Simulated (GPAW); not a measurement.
Runs of GPAW 26.7.0 on CdO (Monteponite). It takes space group Fm-3m (No. 225, cubic). The conventional cell has a = 4.699 Å, b = 4.699 Å, c = 4.699 Å, α = 90.00°, β = 90.00°, γ = 90.00°. Cd (site symmetry m-3m) is surrounded by 6 O at 2.35 Å. O (site symmetry m-3m) is surrounded by 6 Cd at 2.35 Å. 

```csv
task,level,potentials or basis,spin,cell,k mesh,cutoff (eV),smearing,band path,band points,spin axis theta (degrees),spin axis phi (degrees),soc after scf,grid spacing,gap on the mesh (eV),pressure (GPa)
band structure,RPBE,"the program's PAW data sets (release 1.2.1) made for this functional, pw",off,as given,10 × 10 × 10,800,fermi-dirac 0.05 eV,"GXWKGLUWLK,UX",60,-,-,-,-,-,10.0
band structure,PBE,"GPAW PAW data sets (gpaw-data 1.2.1), pw","SOC, no magnetisation",as given,8 × 8 × 8,800,fermi-dirac 0.05 eV,"GXWKGLUWLK,UX",100,90,45,second variation,-,-,(a)
single point,PBE,"GPAW PAW data sets (gpaw-data 1.2.1), pw",off,as given,10 × 10 × 10,800,gaussian 0.011 eV,-,-,-,-,-,-,none,5.5
relaxation of cell and atoms,PBE,"GPAW PAW data sets (gpaw-data 1.2.1), pw",off,relaxed,10 × 10 × 10,800,fermi-dirac 0.05 eV,-,-,-,-,-,-,none,-0.1
```

Question: Estimate the missing entries.

Answer: (a) 5.6.

Caveats: this crystal is a semiconductor, whose small gap the functional closes, so the metal is an error of the method; spin-orbit coupling was added after a scalar SCF, so levels and gaps hold it while energy, forces, pressure and moments don't (some runs); this program's spin-orbit splittings come out too wide for heavy elements (some runs); the real-space grid changes only in steps as the cell moves (some runs).

A k mesh can miss the band edges, and rows without SOC leave out spin-orbit coupling on Cd.

A gap of «none» marks a metal or a gap under the smearing width.

Wall times with 2 atoms in the input: PBE single point, 27 s; PBE band structure, 34 s; RPBE band structure, 51 s; PBE cell relaxation, 4.4 min. They ran on one thread of Arm Neoverse V1 or Intel Xeon Platinum 8375C (Ice Lake). This isn't a like-for-like benchmark. The hosts were shared, so the times are rough.
